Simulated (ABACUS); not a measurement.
A run of ABACUS 3.10.1:

INPUT

```
INPUT_PARAMETERS
suffix              MnRh
calculation         nscf
basis_type          lcao
pseudo_dir          ./
orbital_dir         ./
symmetry            -1
dft_functional      pz
ecutwfc             100.0
pseudo_rcut         7
nspin               2
nbands              29
ks_solver           genelpa
smearing_method     fd
smearing_sigma      0.00367493
scf_thr             1e-06
scf_nmax            120
mixing_type         broyden
mixing_beta         0.2
dft_plus_u          1
orbital_corr        2 2
hubbard_u           4 4
mixing_restart      0.0005
mixing_dmr          1
init_chg            file
out_dos             2
dos_sigma           0.05
dos_edelta_ev       0.02
```

File STRU:

```
ATOMIC_SPECIES
Rh 102.9055 Rh.upf
Mn 54.9380 Mn.upf

NUMERICAL_ORBITAL
Rh_confined-atom_7au_3s2p2d1f.orb
Mn_confined-atom_7au_3s2p2d1f.orb

LATTICE_CONSTANT
1.8897261246

LATTICE_VECTORS
3.0440000000 0.0000000000 0.0000000000
0.0000000000 3.0440000000 0.0000000000
0.0000000000 0.0000000000 3.0440000000

ATOMIC_POSITIONS
Direct

Rh
0.0
1
0.5000000000 0.5000000000 0.5000000000 1 1 1 mag 0.6

Mn
0.0
1
0.0000000000 0.0000000000 0.0000000000 1 1 1 mag -4
```

The input KPT:

```
K_POINTS
0
Gamma
6 6 6 0 0 0
```

Potentials or basis: PseudoDojo NC SR 0.4.1 LDA standard, DZP LCAO (the cutoffs set its grid).

Command:

```sh
$ OMP_NUM_THREADS=1 mpirun -np 4 abacus > log
```

Hardware: 4 MPI ranks on Intel(R) Xeon(R) Platinum 8375C CPU @ 2.90GHz (Ice Lake), with other jobs on the host.

Task: How long does it take, and how much memory?

Result: Run time: 8.9 s on 4 MPI ranks on Intel(R) Xeon(R) Platinum 8375C CPU @ 2.90GHz (Ice Lake), on a shared host, peak memory 0.56 GiB a rank. Counts: scf iterations 1, k points 216, bands 29, basis 52, ranks 4.
